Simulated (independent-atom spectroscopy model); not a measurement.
k-ratios are calculated against notional pure-element standards by Monte Carlo with 8000 tracks; absorption is included, secondary fluorescence is not, and H to Be give no line.

Q: At 10 keV and take-off angle 52.5° a compound of density 4.332 g/cm³ gives the k-ratios Na Kα 0.0525, Al Kα 0.0820, Te Lα 0.774. It holds only these elements. What is its simplest formula?

A: The composition follows by iterating the matrix correction: NaAlTe₂, with mass fractions Na 7.5 %, Al 8.8 %, Te 83.6 %. The matrix corrections, mass fraction over k-ratio, are Na 1.44, Al 1.08, Te 1.08; the escaping fractions of the generated X-rays are Na 0.49, Al 0.70, Te 0.97.

Run: 0.44 s of CPU time on 1 thread of Intel(R) Xeon(R) Processor @ 2.60GHz (shared host), peak memory 0.87 GiB. The time includes the standards where they had not yet been cached.
